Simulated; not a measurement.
# Molecular dynamics of TlInTe2

Method: PBE, scalar-relativistic; no spin polarisation; PAW, 420 eV, 3×3×3 k-mesh, Gaussian smearing of 0.05 eV. The datasets are the program's generated set soft_2.

The chain of runs began from a cell as deposited in COD, expanded in volume.

A 1×1×1 supercell of the relaxed crystal (8 atoms) starts from its ideal positions with Maxwell–Boltzmann velocities for 1200 K; NVE (no thermostat), time step 3.0 fs.

```yaml
crystal:
  lattice:
    - [-4.3572799153, 4.3572799153, 3.6575606933]
    - [4.3572799153, -4.3572799153, 3.6575606933]
    - [4.3572799153, 4.3572799153, -3.6575606933]
  atoms:
    - { symbol: Tl, position: [0.25, 0.25, 1.0] }
    - { symbol: Tl, position: [0.75, 0.75, 1.0] }
    - { symbol: In, position: [0.75, 0.25, 0.5] }
    - { symbol: In, position: [0.25, 0.75, 0.5] }
    - { symbol: Te, position: [0.6784524138, 0.1784524138, 0.8569048277] }
    - { symbol: Te, position: [0.1784524138, 0.3215475862, 0.5] }
    - { symbol: Te, position: [0.3215475862, 0.8215475862, 0.1430951723] }
    - { symbol: Te, position: [0.8215475862, 0.6784524138, 0.5] }
basis:
  ecutwfc: 420
  ecutrho_ratio: 4
kpoints:
  mp_grid: { grid: [3, 3, 3] }
hamiltonian:
  xc: pbe
scf:
  occupations: { method: gaussian, width: 0.05 }
output:
  forces: true
  stress: true
  eigenvalues: true
md:
  timestep: 3.0
  n_steps: 40
  ensemble: nve
  temperature: 1200
  initial_velocities: maxwell_boltzmann
  seed: 762419
```

Launched as:
```sh
dft run input.yaml --threads 8 --pin off --max-ram 12288MiB --backend cpu --events-out ev --progress --plain --runs-dir out
```

Problem. How do temperature, potential energy and pressure develop over the first steps?

Solution. Kinetic energy flows into the lattice: the temperature goes from 1200 K to a minimum of 491 K at 108 fs and stands at 505 K after 120 fs, with the potential energy 79 meV/atom over the start. All atoms start at the bottom of their wells, so equipartition hands about half of the kinetic energy to the potential: the mean over the second half of the steps is 549 K against 600 K for an even split. The run is far too short for thermal averages. The temperature counts 3N − 3 degrees of freedom, and the pressure holds the kinetic part.

```tsv
t (fs)	T (K)	E_pot − E_pot(0) (meV/atom)	P (GPa)	rms shift (Å)	drift of the conserved energy (meV/atom)
0.0	1200	0.0	0.46	0.000	0.00
3.0	1198	0.3	0.47	0.012	0.00
6.0	1191	1.0	0.48	0.025	0.00
9.0	1180	2.3	0.50	0.037	0.01
12.0	1164	4.0	0.53	0.050	0.01
15.0	1146	6.2	0.56	0.062	0.01
18.0	1124	8.6	0.59	0.074	0.02
21.0	1099	11.5	0.63	0.086	0.02
24.0	1072	14.5	0.67	0.098	0.02
27.0	1043	17.8	0.71	0.109	0.03
30.0	1012	21.3	0.76	0.120	0.03
33.0	980	24.9	0.80	0.132	0.03
36.0	947	28.6	0.85	0.142	0.03
39.0	914	32.3	0.89	0.153	0.04
42.0	881	36.1	0.93	0.163	0.04
45.0	849	39.8	0.97	0.174	0.04
48.0	817	43.4	1.01	0.183	0.04
51.0	786	46.9	1.04	0.193	0.04
54.0	756	50.3	1.07	0.202	0.05
57.0	727	53.6	1.10	0.211	0.05
60.0	699	56.7	1.12	0.220	0.05
63.0	674	59.6	1.14	0.229	0.05
66.0	649	62.3	1.15	0.237	0.05
69.0	627	64.9	1.17	0.245	0.05
72.0	606	67.3	1.17	0.252	0.05
75.0	587	69.4	1.18	0.260	0.05
78.0	569	71.4	1.17	0.267	0.05
81.0	554	73.1	1.17	0.274	0.05
84.0	540	74.7	1.16	0.280	0.05
87.0	528	76.1	1.15	0.286	0.05
90.0	517	77.3	1.14	0.292	0.05
93.0	509	78.2	1.12	0.298	0.05
96.0	502	79.0	1.11	0.304	0.05
99.0	497	79.6	1.09	0.309	0.05
102.0	493	80.0	1.07	0.314	0.05
105.0	491	80.2	1.04	0.319	0.05
108.0	491	80.2	1.02	0.324	0.05
111.0	493	80.1	1.00	0.329	0.05
114.0	495	79.7	0.98	0.333	0.05
117.0	499	79.3	0.96	0.337	0.04
120.0	505	78.7	0.94	0.341	0.04
```

Problem. At t = 72.0 fs the atoms stand as follows. Give the forces (eV/Å).
```xyz
8
Lattice="-4.357 4.357 3.658 4.357 -4.357 3.658 4.357 4.357 -3.658" Properties=species:S:1:pos:R:3 pbc="T T T"
Tl    4.339    4.121   -2.120
Tl    4.191    4.586    1.898
In   -0.046    4.232    1.993
In    4.309   -0.053    1.969
Te    1.611    5.918   -0.191
Te    2.943    1.692   -0.082
Te    2.895   -1.674    3.752
Te    1.645    2.951    3.917
```

Solution. 
```tsv
atom	Fx	Fy	Fz
Tl1	0.35	0.11	0.47
Tl2	0.17	-0.12	-0.41
In3	0.51	0.21	-0.47
In4	-0.41	0.52	-0.27
Te5	-0.01	-0.02	0.84
Te6	-0.17	-0.24	0.49
Te7	-0.36	0.24	0.10
Te8	-0.09	-0.70	-0.75
```

No spin–orbit coupling, a notable omission for heavy elements. The k-mesh is coarse, so small energy differences aren't converged.

The run behind this (8 atoms in its input) took 3.6 min on 8 threads (processor not recorded). The program was a development build.
